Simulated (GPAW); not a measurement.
# GaN (F-43m) in GPAW: settings compared

The runs below take GaN through single point, with PBE, LDA.

Everything below comes from runs of GPAW 26.7.0. Logs are shortened: lines on timing, memory, paths and dates and some standing lists are left out, and cuts for length are marked. The log counts tension as positive stress, the text compression.

**Experimental background.**

From a printed reference work, textbook, for a bulk crystal of GaN at 0 K: band gap 3.299 eV (direct).

The runs below are set against these values where they give the same quantity.

## Step 1: Starting point

It takes space group F-43m (No. 216, cubic). Conventional cell: a = 4.507 Å, b = 4.507 Å, c = 4.507 Å, α = 90.00°, β = 90.00°, γ = 90.00°. Around Ga (site symmetry -43m) lie 4 N at 1.95 Å. N (site symmetry -43m) is surrounded by 4 Ga at 1.95 Å.

The cell is a database's computed one.

## Step 2: Single point, PBE

Input file run.py:

```python
from ase.dft.bandgap import bandgap
from ase.io import read, write
from ase.units import GPa
from gpaw import GPAW, PW

atoms = read('GaN.xyz')

calc = GPAW(mode=PW(650),
            xc='PBE',
            kpts={'size': (8, 8, 8), 'gamma': True},
            occupations={'name': 'fermi-dirac', 'width': 0.01},
            nbands=11,
            convergence={'density': 1e-05, 'energy': 1e-05},
            maxiter=150,
            txt='gpaw.txt')
atoms.calc = calc
energy = atoms.get_potential_energy()
forces = atoms.get_forces()
stress = atoms.get_stress()
calc.write('gs.gpw')
write('result.traj', atoms)
print(f'Energy: {energy:.6f} eV')
print('Forces (eV/A):')
print(forces.round(4))
print('Stress (GPa):', (stress / GPa).round(3))
print('Fermi level:', round(calc.get_fermi_level(), 4), 'eV')
print(f'Gap: {bandgap(calc)[0]:.4f} eV, direct: {bandgap(calc, direct=True)[0]:.4f} eV')
```

Input file GaN.xyz:

```xyz
2
Lattice="0.0000000000 2.2535006075 2.2535006075 2.2535006075 0.0000000000 2.2535006075 2.2535006075 2.2535006075 0.0000000000" Properties=species:S:1:pos:R:3 pbc="T T T"
Ga     0.0000000000      0.0000000000      0.0000000000
N      1.1267503038      1.1267503038      1.1267503038
```

Potentials or basis: GPAW PAW data sets (gpaw-data 1.2.1), pw.

Run with:

```console
$ OMP_NUM_THREADS=1 python run.py
```

gpaw.txt:

```text
__  _  _
 | _ |_)|_||  |
 |__||  | ||/\| - 26.7.0

Input parameters:
  mode=PW(ecut=650.0),
  convergence={'density': 1e-05, 'energy': 1e-05},
  kpts=MonkhorstPack(size=(8, 8, 8), gamma=True),
  maxiter=150,
  nbands=11,
  occupations=Occupations(name='fermi-dirac', width=0.01),
  xc=XC(name='PBE')

Diagonalizing LCAO Hamiltonian
Converting LCAO to pw mode

           N
       Ga

Atoms  # Å, Bohr magnetons
|   | symbol |        x |        y |        z |    initial magnetic moments |
|---|--------|----------|----------|----------|-----------------------------|
| 0 |     Ga | 0.000000 | 0.000000 | 0.000000 | ( 0.0000,  0.0000,  0.0000) |
| 1 |      N | 1.126750 | 1.126750 | 1.126750 | ( 0.0000,  0.0000,  0.0000) |

Unit cell  # Å
| periodic |        x |        y |        z |  lengths |    angles |
|----------|----------|----------|----------|----------|-----------|
|      yes | 0.000000 | 2.253501 | 2.253501 | 3.186931 | 60.000000 |
|      yes | 2.253501 | 0.000000 | 2.253501 | 3.186931 | 60.000000 |
|      yes | 2.253501 | 2.253501 | 0.000000 | 3.186931 | 60.000000 |

Number of symmetries: 24
Symmetry operations  # r_c * U_cc + t_c -> r_c
|    | kind |            matrix            |
|----|------|------------------------------|
|  0 |  E   |  1, 0, 0,  0, 1, 0,  0, 0, 1 |
|  1 |  σ   |  1, 0, 0,  0, 0, 1,  0, 1, 0 |
|  2 |  σ   |  1, 0,-1,  0, 1,-1,  0, 0,-1 |
|  3 |  C3  |  1, 0,-1,  0, 0,-1,  0, 1,-1 |
|  4 |  C3  |  1,-1, 0,  0,-1, 1,  0,-1, 0 |
|  5 |  σ   |  1,-1, 0,  0,-1, 0,  0,-1, 1 |
|  6 |  σ   |  0, 1, 0,  1, 0, 0,  0, 0, 1 |
|  7 |  C3  |  0, 1, 0,  0, 0, 1,  1, 0, 0 |
|  8 |  C2  |  0, 1,-1,  1, 0,-1,  0, 0,-1 |
|  9 |  S4  |  0, 1,-1,  0, 0,-1,  1, 0,-1 |
| 10 |  C3  |  0, 0, 1,  1, 0, 0,  0, 1, 0 |
| 11 |  σ   |  0, 0, 1,  0, 1, 0,  1, 0, 0 |
| 12 |  S4  |  0, 0,-1,  1, 0,-1,  0, 1,-1 |
| 13 |  C3  |  0, 0,-1,  0, 1,-1,  1, 0,-1 |
| 14 |  S4  |  0,-1, 1,  1,-1, 0,  0,-1, 0 |
| 15 |  C2  |  0,-1, 1,  0,-1, 0,  1,-1, 0 |
| 16 |  C3  |  0,-1, 0,  1,-1, 0,  0,-1, 1 |
| 17 |  S4  |  0,-1, 0,  0,-1, 1,  1,-1, 0 |
| 18 |  S4  | -1, 1, 0, -1, 0, 1, -1, 0, 0 |
| 19 |  C3  | -1, 1, 0, -1, 0, 0, -1, 0, 1 |
| 20 |  C3  | -1, 0, 1, -1, 1, 0, -1, 0, 0 |
| 21 |  S4  | -1, 0, 1, -1, 0, 0, -1, 1, 0 |
| 22 |  σ   | -1, 0, 0, -1, 1, 0, -1, 0, 1 |
| 23 |  C2  | -1, 0, 0, -1, 0, 1, -1, 1, 0 |

BZ-sampling:
  Number of BZ points: 512
  Number of IBZ points: 29

  Monkhorst-Pack size: [8, 8, 8]
  Monkhorst-Pack shift: [0.0625, 0.0625, 0.0625]

K-points  # in reciprocal-cell coordinates
|     |                                coordinates |     weight |
|-----|--------------------------------------------|------------|
|   0 | (  0.00000000,   0.00000000,   0.00000000) | 0.00195312 |
|   1 | (  0.12500000,   0.12500000,   0.00000000) | 0.01171875 |
|   2 | (  0.12500000,   0.12500000,   0.12500000) | 0.01562500 |
|   3 | (  0.25000000,   0.12500000,   0.12500000) | 0.02343750 |
|   4 | (  0.25000000,   0.25000000,   0.00000000) | 0.01171875 |
|   5 | (  0.25000000,   0.25000000,   0.12500000) | 0.04687500 |
|   6 | (  0.25000000,   0.25000000,   0.25000000) | 0.01562500 |
|   7 | (  0.37500000,   0.25000000,  -0.37500000) | 0.04687500 |
|   8 | (  0.37500000,   0.25000000,   0.12500000) | 0.04687500 |
|   9 | (  0.37500000,   0.25000000,   0.25000000) | 0.04687500 |
| ... |                                            |            |
|  28 | (  0.50000000,   0.50000000,   0.50000000) | 0.00781250 |

Plane wave coefficients: 881
Cutoff: 650.0 eV

Spin-components: 1 (collinear spins)
Bands:           11
Projectors:      10
Spin-degeneracy: 2
Datatype:        complex128

Density:
  Valence electrons: 8.0
  Components: 1
  Grid points: [20 20 20]
  Charge: 0.0  # |e|

Potential:
  Grid points: [20 20 20]

species:
  Ga:
    name:    Gallium
    Z:       31.0
    valence: 3
    core:    28
    charge:  0.0  # [|e|]
    compensation charges:
      type: gauss
      rc: 0.37  # [Å]
      lmax: 2
    cutoffs:
      filter: 2.06  # [Å]
      core: 4.17  # [Å]
    projectors
    | kind |    occ | energy [eV] | rcut [Å] |
    |------|--------|-------------|----------|
    |   4s |  2.000 |      -8.945 |    1.164 |
    |   4p |  1.000 |      -2.580 |    1.164 |
    |    s |        |      18.266 |    1.164 |
    |    p |        |      24.631 |    1.164 |
    |    d |        |       0.000 |    1.164 |

    Using partial waves for Ga as LCAO basis

  N:
    name:    Nitrogen
    Z:       7.0
    valence: 5
    core:    2
    charge:  0.0  # [|e|]
    compensation charges:
      type: gauss
      rc: 0.18  # [Å]
      lmax: 2
    cutoffs:
      filter: 1.11  # [Å]
      core: 0.96  # [Å]
    projectors
    | kind |    occ | energy [eV] | rcut [Å] |
    |------|--------|-------------|----------|
    |   2s |  2.000 |     -18.583 |    0.603 |
    |   2p |  3.000 |      -7.089 |    0.529 |
    |    s |        |       8.629 |    0.603 |
    |    p |        |      20.123 |    0.529 |
    |    d |        |       0.000 |    0.577 |

    Using partial waves for N as LCAO basis

Reference energy: -54366.393033  # eV

eigensolver:
  PPCG
  Converge bands: occupied
  niter=2

density mixing:
  MSR1-Mixer
  Pratt-step length: 0.05
  Maximum mixing coefficient: 0.75
  Old densities: 10
  SVD Regularization: 0.005
  Good broyden scale: 1.0
  Trust region scale: 1.0
  Backstep threshold: 4.0
  History deletion threshold: 6.0
  Fourier metric: weight=20.0, sigma=0.015

occupation numbers:
  Fermi-Dirac:
    width: 0.0100  # eV

poisson solver:
  ecut: 5200.0  # eV

xc functional:
  name: PBE with 2 nearest neighbor stencil

convergence criteria:
- Maximum integral of absolute [dens]ity change: 1e-05 electrons / valence electron
- Maximum [total energy] change in last 3 cyles: 1e-05 eV / valence electron
- Maximum integral of absolute [eigenst]ate change: 4e-08 eV^2 / valence electron
maximum number of iterations: 150

SCF iterations
|iter     | |      energy | eigst |  dens |
|---------|-|-------------|-------|-------|
|iter:   1| |  -13.793338 | -0.30 |       |
|iter:   2| |  -13.307948 | -2.05 | -0.57 |
|iter:   3| |  -12.003222 | -0.70 | -0.62 |
|iter:   4| |  -12.001975 | -3.23 | -1.30 |
|iter:   5| |  -12.002868 | -3.51 | -1.57 |
|iter:   6| |  -12.002892 | -5.56 | -2.85 |
|iter:   7| |  -12.002904c| -6.24 | -3.17 |
|iter:   8| |  -12.002904c| -8.36c| -4.37 |
|iter:   9| |  -12.002904c| -8.04c| -4.86 |
|iter:  10| |  -12.002904c| -9.45c| -5.94c|

Converged in 10 steps
Energy contributions relative to reference atoms: (reference = -54366.393033)

Energy contributions:
  Kinetic:          33.513236
  Coulomb:         -29.317288
  Zero:              0.083644
  External:          0.000000
  Xc:              -16.282496
  Entropy:          -0.000000
  Spinorbit:         0.000000
  ----------------------------
  Free energy:     -12.002904
  Extrapolated:    -12.002904

dipole moment: (-12.569352, -12.569352, -12.569352)  # |e|*Ang

Fermi level: 6.608
Eigenvalues  # (at kpt = [0.000, 0.000, 0.000])
| band index |      eig [eV] | occ [0-2] |
|------------|---------------|-----------|
|          0 |        -9.471 |     2.000 |
|          1 |         6.395 |     2.000 |
|          2 |         6.395 |     2.000 |
|          3 |         6.395 |     2.000 |
|          4 |         8.221 |     0.000 |
|          5 |        16.800 |     0.000 |
|          6 |        16.800 |     0.000 |
|          7 |        16.800 |     0.000 |
|          8 |        24.090 |     0.000 |
|          9 |        24.818 |     0.000 |
|         10 |        24.827 |     0.000 |

Gap: 1.826 eV
Transition (v -> c):
  (s=0, k=0, n=3, [0.00, 0.00, 0.00]) -> (s=0, k=0, n=4, [0.00, 0.00, 0.00])
No difference between direct/indirect transitions

Forces  # eV/Ang
|        x |        y |        z |
|----------|----------|----------|
|  0.00000 |  0.00000 |  0.00000 |  # Ga   0
| -0.00000 | -0.00000 | -0.00000 |  # N    1

Stress tensor  # eV/Ang^3
|         x |         y |         z |
|-----------|-----------|-----------|
| -0.059633 | -0.000000 | -0.000000 |
| -0.000000 | -0.059633 |  0.000000 |
| -0.000000 |  0.000000 | -0.059633 |

# Writing to gs.gpw (mode='')
```

It took 10 s on 1 thread of Arm Neoverse N1, shared host; peak memory 0.13 GiB.

Results:

```yaml
Free_energy: -12.0029 eV
Pressure: 9.6 GPa
Band_gap_on_the_k_mesh: 1.83 eV, direct
```

Caveat: the cutoff is short for stress and forces, so pressures can be off by a GPa or more.

## Step 3: Single point, PBE

run.py: that of step 2 with these lines changed.

```diff
@@ -1,3 +1,4 @@
 from ase.dft.bandgap import bandgap
-from ase.io import read, write
+from ase.io import write
+from ase.spacegroup import crystal
 from ase.units import GPa
@@ -5,3 +6,10 @@
 
-atoms = read('GaN.xyz')
+# Ga 4a
+# N 4d
+atoms = crystal(['Ga', 'N'],
+                basis=[[0.0, 0.0, 0.0],
+                       [0.25, 0.25, 0.75]],
+                spacegroup=216, setting=1,  # F-43m
+                cellpar=[4.50700122, 4.50700122, 4.50700122, 90.0, 90.0, 90.0],
+                primitive_cell=True)
```

Potentials or basis: GPAW PAW data sets (gpaw-data 1.2.1), pw.

Run with:

```console
$ OMP_NUM_THREADS=1 python run.py
```

Wall time 6.7 s (1 thread of Arm Neoverse V1, shared host); peak memory 0.13 GiB.

It converged, with:

```yaml
Free_energy: -12.0029 eV
Pressure: 9.6 GPa
Band_gap_on_the_k_mesh: 1.83 eV, direct
```

Levels at points of the mesh, in eV from the valence-band top:
```csv
k point,band 1,band 2,band 3,band 4,band 5,band 6,band 7
"(0.00, 0.00, 0.00)",-15.87,0.00,0.00,0.00,1.83,10.40,10.40
"(0.50, 0.50, 0.00)",-12.86,-6.17,-2.65,-2.65,3.39,6.76,11.79
"(0.50, 0.50, 0.50)",-13.59,-6.98,-0.95,-0.95,4.74,8.83,10.42
```

Caveat: the cutoff is short for stress and forces, so pressures can be off by a GPa or more.

## Step 4: Single point, PBE

Input file run.py:

```python
from ase.dft.bandgap import bandgap
from ase.io import read, write
from ase.units import GPa
from gpaw import GPAW, PW

atoms = read('GaN.xyz')

calc = GPAW(mode=PW(250),
            xc='PBE',
            kpts={'size': (10, 10, 10), 'gamma': True},
            occupations={'name': 'fermi-dirac', 'width': 0.05},
            nbands=11,
            convergence={'density': 1e-05, 'energy': 1e-05},
            maxiter=50,
            txt='gpaw.txt')
atoms.calc = calc
energy = atoms.get_potential_energy()
forces = atoms.get_forces()
stress = atoms.get_stress()
calc.write('gs.gpw')
write('result.traj', atoms)
print(f'Energy: {energy:.6f} eV')
print('Forces (eV/A):')
print(forces.round(4))
print('Stress (GPa):', (stress / GPa).round(3))
print('Fermi level:', round(calc.get_fermi_level(), 4), 'eV')
print(f'Gap: {bandgap(calc)[0]:.4f} eV, direct: {bandgap(calc, direct=True)[0]:.4f} eV')
```

GaN.xyz is that of step 2.

Run with:

```console
$ OMP_NUM_THREADS=1 python run.py
```

Wall time 3.3 s (1 thread of Arm Neoverse V2, shared host); peak memory 0.12 GiB.

These settings aren't checked as converged: the numbers below hold their error.

Results:

* Free energy: -3.6492 eV
* Pressure: -58.4 GPa
* Band gap on the k mesh: none (metal or under the smearing width)

Caveat: the cutoff is short for stress and forces, so pressures can be off by a GPa or more; the pressure on the cell as given is tens of GPa.

## Step 5: Single point, LDA

run.py: that of step 4 with these lines changed.

```diff
@@ -3,13 +3,16 @@
 from ase.units import GPa
-from gpaw import GPAW, PW
+from gpaw import GPAW, PW, setup_paths
 
-atoms = read('GaN.xyz')
+setup_paths.insert(0, '.')
 
-calc = GPAW(mode=PW(250),
-            xc='PBE',
-            kpts={'size': (10, 10, 10), 'gamma': True},
+atoms = read('POSCAR')
+
+calc = GPAW(mode=PW(600),
+            xc='LDA',
+            kpts={'size': (8, 8, 8), 'gamma': True},
             occupations={'name': 'fermi-dirac', 'width': 0.05},
-            nbands=11,
+            setups={'Ga': 'jth', 'N': 'jth'},
+            nbands=-7,
             convergence={'density': 1e-05, 'energy': 1e-05},
-            maxiter=50,
+            maxiter=80,
             txt='gpaw.txt')
```

Input file POSCAR:

```
GaN
1.0
    0.0000000000      2.2535006075      2.2535006075
    2.2535006075      0.0000000000      2.2535006075
    2.2535006075      2.2535006075      0.0000000000
Ga N
1 1
Direct
    0.0000000000      0.0000000000      0.0000000000
    0.2500000000      0.2500000000      0.2500000000
```

Potentials or basis: JTH PAW 2.0, LDA, pw.

Run with:

```console
$ OMP_NUM_THREADS=1 python run.py
```

Run time: 6 s. Hardware: 1 thread of Arm Neoverse V2, shared host; peak memory 0.14 GiB.

It converged, with:

```yaml
Free_energy: -13.8928 eV
Pressure: -8.1 GPa
Band_gap_on_the_k_mesh: 1.72 eV, direct
```

Levels at points of the mesh, in eV from the valence-band top:
```
           k point  band 6  band 7  band 8  band 9  band 10  band 11  band 12
(0.00, 0.00, 0.00)  -13.22    0.00    0.00    0.00     1.72    10.10    10.10
(0.50, 0.50, 0.00)  -11.37   -6.22   -2.74   -2.74     3.25     6.46    11.50
(0.50, 0.50, 0.50)  -11.85   -7.13   -0.99   -0.99     4.52     8.60    10.19
```

Caveat: the cutoff is short for stress and forces, so pressures can be off by a GPa or more; the program truncates these outside data sets.

## Step 6: Comparison with measurements

Step 2. Measured gap of GaN: 3.299 eV (direct; 0 K; a printed reference work, textbook). This calculation gives 1.83 eV (-1.47 eV). Spin-orbit coupling on Ga is left out. The value is that of PBE, without temperature or zero-point motion. Semilocal functionals fall short of measured gaps as a rule. The cell is a database's relaxed one, not the measured one, which moves gaps too.

Step 3. Measured gap of GaN: 3.299 eV (direct; 0 K; a printed reference work, textbook). This calculation gives 1.83 eV (-1.47 eV). Spin-orbit coupling on Ga is left out. The value is that of PBE, without temperature or zero-point motion. Semilocal functionals fall short of measured gaps as a rule. The cell is a database's relaxed one, not the measured one, which moves gaps too.

Step 5. Against the measured gap of GaN, 3.299 eV (direct; 0 K; a printed reference work, textbook), the calculated 1.72 eV is off by -1.58 eV. Spin-orbit coupling on Ga is left out. The value is that of LDA, without temperature or zero-point motion. Semilocal functionals fall short of measured gaps as a rule. The cell is a database's relaxed one, not the measured one, which moves gaps too.
